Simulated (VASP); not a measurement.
Crystal: EuGe2.

```
Eu Ge
1.0
     4.35825    0.00000    0.00000
    -2.17913    3.77436    0.00000
     0.00000    0.00000    4.29063
Eu Ge
1 2
Cartesian
  0.0000 0.0000 0.0000
  0.0000 2.5162 2.0778
  2.1791 1.2581 2.2128
```

The cell comes from a database or a generator and needn't be the stable form of this composition.

Base run:

| Property | Result |
| --- | --- |
| Program | VASP 6.6.1 |
| Functional | r2SCAN |
| Potentials or basis | VASP PAW PBE potentials, release 64 (Eu, Ge_d) |
| Cutoff | 520 eV |
| k mesh | 5 × 5 × 5 |
| Occupations | tetrahedron |
| Spin | collinear spin, ferromagnetic start |
| Starting moments | [7.0, 0.0, 0.0] μB |
| Hubbard terms | Eu f U = 3 eV |

Its results: band gap on the k mesh none (metal or under the smearing width); pressure 0.4 GPa; net moment 7.00 μB per cell; site moments Eu +6.57; Ge -0.02 μB; largest force 0.077 eV/Å.

After a change of settings the same cell gave: band gap on the k mesh none (metal or under the smearing width); pressure 1.1 GPa; net moment 7.04 μB per cell; site moments Eu +6.62; Ge -0.02 μB; largest force 0.073 eV/Å. Which change was it?
A. hubbard terms from Eu f U = 3 eV to none
B. hubbard terms from Eu f U = 3 eV to Eu f U = 5 eV
C. hubbard terms from Eu f U = 3 eV to Eu f U = 2 eV

B.

Caveats: the PAW data sets were made with another functional, which shifts forces and pressure a little; spin-orbit coupling is left out, which moves the levels of the heavy elements; tetrahedron occupations give inexact forces and stress in metals.

Cost: 7 timed runs behind this (inputs of 3 atoms) needed 3.8 to 4.5 min of wall time each (median 4.2 min), on one MPI rank of Intel Xeon Platinum 8488C (Sapphire Rapids). Launch command: `mpirun -np 1 vasp_std > vasp.out`. The hosts were shared, so the times are rough.
